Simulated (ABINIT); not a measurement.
Runs of ABINIT 10.8.3 (patched build) on YSb. It takes space group Fm-3m (No. 225, cubic). The conventional cell has a = 6.190 Å, b = 6.190 Å, c = 6.190 Å, α = 90.00°, β = 90.00°, γ = 90.00°. Sb (site symmetry m-3m) has 6 Y at 3.10 Å as nearest neighbours. Y (site symmetry m-3m) has 6 Sb at 3.10 Å as nearest neighbours. 

```csv
task,level,potentials or basis,cell,k mesh,cutoff (eV),cell freedom (optcell),optimiser (ionmov),cutoff smearing ecutsm (Ha),force stop (Ha/bohr),bands in the sums,gap on the mesh (eV),pressure (GPa),relaxed volume (Å³/atom)
single point,PBEsol,PseudoDojo NC SR PBEsol v0.4 stringent,as given,6 × 6 × 6,1252,-,-,-,-,-,none,-2.5,-
relaxation of cell and atoms,PBEsol,PseudoDojo NC SR PBEsol v0.4.1 standard,relaxed,6 × 6 × 6,1088,2,2,0.5,2e-05,-,none,0.0,28.63
optical spectrum,LDA,PseudoDojo NC SR LDA v0.4.1 standard,as given,"6 × 6 × 6, with 4 shifts",1088,-,-,-,-,19,-,-3.9,-
phonons,LDA,PseudoDojo NC SR LDA v0.4.1 standard,as given,"4 × 4 × 4, with 4 shifts",1088,-,-,-,-,-,-,(a),-
relaxation of cell and atoms,LDA,JTH PAW LDA v2.0,relaxed,6 × 6 × 6,435,2,2,0.5,2e-05,-,none,0.0,(b)
single point,LDA,PseudoDojo NC SR LDA v0.4.1 standard,as given,6 × 6 × 6,1088,-,-,-,-,-,none,-3.9,-
single point,PBEsol,PseudoDojo NC SR PBEsol v0.4.1 standard,as given,6 × 6 × 6,980,-,-,-,-,-,none,-2.9,-
relaxation of cell and atoms,LDA,PseudoDojo NC SR LDA v0.4.1 standard,relaxed,6 × 6 × 6,1143,2,2,0.5,2e-05,-,none,0.0,27.82
phonons at a zone-boundary q,PBEsol,PseudoDojo NC SR PBEsol v0.4 stringent,as given,"4 × 4 × 4, with 4 shifts",1252,-,-,-,-,-,-,-2.4,-
```

Alike in all rows: no spin polarisation; smearing fermi-dirac 0.05 eV.

Problem. Fill in the values left out.

Solution. (a) -3.8; (b) 27.81.

Caveats: the mesh is coarse for a metal's response (some runs); the intraband (Drude) term is left out (some runs); spectra need much finer meshes, so this one isn't converged (some runs); the cell is more than 3 GPa from zero pressure, which shifts response properties (some runs).

A k mesh can miss the band edges, and the runs leave out spin-orbit coupling on Sb, Y.

A gap of «none» marks a metal or a gap under the smearing width.

Not every run made on this cell is shown here.

Cost: 9 timed runs behind this needed 8.1 s to 42 min of wall time each (median 72 s), on 1 to 4 threads or MPI ranks of various Arm Neoverse and Intel Xeon processors. Among them: LDA single point (2 atoms), 13 s on 4 MPI ranks; PBEsol single point (2 runs, 2 atoms), 8.1 to 35 s each on 4 MPI ranks; LDA cell relaxation (2 runs, 2 atoms), 19 s to 2.1 min each on 4 MPI ranks; PBEsol cell relaxation (2 atoms), 72 s on 4 MPI ranks; LDA phonon run, 86 s on 4 MPI ranks. Launch command of the longest: `mpirun --bind-to none -np 4 abinit run.abi > log 2>&1`. The times give a sense of scale, and aren't a controlled comparison. The hosts were shared with other jobs, which can slow a run.
